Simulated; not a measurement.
Cs2NaYF6: settings compared

Run with:

```bash
dft run input.yaml --threads 1 --pin off --max-ram 2560MiB --backend cpu --events-out ev --progress --plain --runs-dir out
```

The input file (plane waves):

```yaml
crystal:
  lattice:
    - [0.0, 4.504619, 4.504619]
    - [4.504619, 0.0, 4.504619]
    - [4.504619, 4.504619, 0.0]
  atoms:
    - { symbol: F, position: [0.75, 0.25, 0.25] }
    - { symbol: F, position: [0.25, 0.75, 0.25] }
    - { symbol: F, position: [0.25, 0.75, 0.75] }
    - { symbol: F, position: [0.75, 0.25, 0.75] }
    - { symbol: F, position: [0.25, 0.25, 0.75] }
    - { symbol: F, position: [0.75, 0.75, 0.25] }
    - { symbol: "Y", position: [0.0, 0.0, 0.0] }
    - { symbol: Cs, position: [0.25, 0.25, 0.25] }
    - { symbol: Cs, position: [0.75, 0.75, 0.75] }
    - { symbol: Na, position: [0.5, 0.5, 0.5] }
  symmetry: { tolerance: 0.0003 }
kpoints:
  mp_grid: { grid: [4, 4, 4], shift: [0, 0, 0] }
magnetization:
  spin_polarized: false
scf:
  occupations: { method: cold, width: 0.1656 }
hamiltonian:
  pseudopotentials: { kind: paw }
  xc: pbesol
basis:
  ecutwfc: 420
output:
  forces: true
  stress: true
  eigenvalues: true
```

Origin of the cell: a database entry, scaled a little.

Output of this run (shortened):

```
Pseudopotentials: kind: paw
Pseudopotential: F, paw, valence charge 7, recommended cutoff 420 eV (normal), F.paw
Pseudopotential: Y, paw, valence charge 11, recommended cutoff 420 eV (normal), Y.paw
Pseudopotential: Cs, paw, valence charge 9, recommended cutoff 420 eV (normal), Cs.paw
Pseudopotential: Na, paw, valence charge 9, recommended cutoff 420 eV (normal), Na.paw
Functional definition: PBEsol
  exchange = pbesol_x
  correlation = pbesol_c
Crystal: 10 atoms, lattice volume = 182.812 Å³
Basis set: ecut = 420 eV, 3527 PW (Γ), exchange–correlation on 90×90×90 points (8 copies of the dense FFT grid, shifted against one another)
Bands: 50, of which v1, the nominal top of the filled ones, is band 40 counted from 1 (39 counted from 0)
Symmetry: 48 space group operations
Space group: Fm-3m (ITA 225), of the structure as read, at distance tolerance 1.7e-3 Å
k-points: 8 of 64
[… 12 lines left out …]
Initial density: superposition of atomic densities (neutral atoms: chi_scale 0, normalization atom), corrected by the library's trained network
Functional: x = pbesol(κ = 0.804, μ = 0.123457), c = pbesol(β = 0.046)
SCF iter   1: F=—  HF=-21261.586456 eV  Δρ=1.21e-2  dr2=1.79e-1
SCF iter   2: F=—  HF=-21261.540654 eV  S|Δr|=    0.00e0  Δρ=3.33e-3  dr2=9.15e-3  defer=7
SCF iter   3: F=—  HF=-21261.538583 eV  S|Δr|=    0.00e0  Δρ=7.04e-4  dr2=6.69e-4  defer=2
SCF iter   4: F=—  HF=-21261.538874 eV  S|Δr|=    0.00e0  Δρ=1.45e-4  dr2=2.60e-5  defer=2
SCF iter   5: F=—  HF=-21261.538945 eV  S|Δr|=    0.00e0  Δρ=3.04e-5  dr2=1.40e-6  defer=2
SCF iter   6: F=-21261.538949 eV  HF=-21261.538948 eV  S|Δr|=    0.00e0  Δρ=6.54e-6  dr2=5.70e-8
SCF 1 converged in 6 iterations: F = -21261.538949 eV  dr2 = 5.70e-8
SCF converged after 6 iterations
Stability not checked: this state was not tested for a lower state beside it, because cold or Methfessel-Paxton smearing, or corrected tetrahedra, fill the levels in a way that the test cannot read (fill_not_monotonic; […]
Free energy (F): -21261.538949 eV
Harris-Foulkes:  -21261.538948 eV  (|F-HF|=6.37e-8)
Internal energy: -21261.538949 eV  (E = F + TS)
E sigma→0 (E₀):  -21261.538949 eV
Fermi energy:    5.962910 eV
--- Per-component energies (eV) ---
  E_band       = -569.798243
  E_kinetic    = 1947.369691
  E_local      = -6201.490073  (includes V_loc(G=0)·N_el)
  E_nonlocal   = 671.237329
  E_hartree    = 2328.510161
  E_xc         = -1031.520879
  E_vxc        = -1113.988161  (∫ρ·V_xc dr)
  E_paw        = -14154.349919  (= ΣΔE_a)
  E_vpaw       = -529.971342  (= ΣTr[D̂ρ^β])
  E_aug_tail   = 0.011966  (compensation charges beyond the density's cutoff)
  E_ewald      = -4822.053667
  E_core_change = 0.746442  (= ΣΔE_core)
  E_smearing   = 0.000000  (= −TS)
  Σ components = -21261.538949   (vs F -21261.538949, Δ=0.00e0)
--- Forces (eV/Å), atoms counted from 1 ---
  atom   1  F     -1.161636    -0.000000    -0.000000
[… 4 lines left out …]
  atom   6  F     -0.000000     0.000000     1.161636
  atom   7  Y     -0.000000     0.000000    -0.000000
  atom   8  Cs     0.000000     0.000000     0.000000
  atom   9  Cs     0.000000     0.000000     0.000000
  atom  10  Na     0.000000    -0.000000     0.000000
  max |Σ_I F_I| component: 1.33e-15 eV/Å
--- Stress (GPa, compression-positive) ---
       -2.775763      -0.000000       0.000000
        0.000000      -2.775763       0.000000
        0.000000       0.000000      -2.775763
  P = ⅓ Tr σ = -2.7758 GPa (-27.758 kbar)
```

The same input was run again with these changes:

1. `scf.convergence.dr2_threshold` default → 0.0001
2. `basis.ecutrho_ratio` default → 4; `accuracy` default → medium
3. `scf.eigensolver.kind` default → davidson; `magnetization` { spin_polarized: false } → { spin_polarized: true } (starts: flip); typed moments: none
4. `total_charge` default → -1; `basis.ecutrho_ratio` default → 6; `kpoints.mp_grid.grid` [4, 4, 4] → [5, 5, 5]

```csv
run,end,SCF iterations,P (GPa),max force component (eV/Å),moment (μB),ΔE(σ→0) (meV/atom)
base,converged,6,-2.78,1.162,–,0
1,converged,5,-2.78,1.162,–,0.00
2,converged,6,-2.78,1.162,–,0.00
3,converged,10,-2.78,1.162,0.00,0.00
4,converged,10,–,0.477,–,–
```

Energies are compared only where functional, datasets, charge and starting cell are the same.


Run 1: the SCF threshold is loose for forces.
Run 3: spin is on but no moment was typed.
Run 4: charged cell with a uniform background, whose pressure depends on convention; no moments, though an odd count or open d shells may carry them.

Time of the base run: 5.7 s on 1 thread of Intel(R) Xeon(R) Platinum 8375C CPU @ 2.90GHz (Ice Lake), with other jobs on the host, peak memory 0.51 GiB, from the program's own first density.
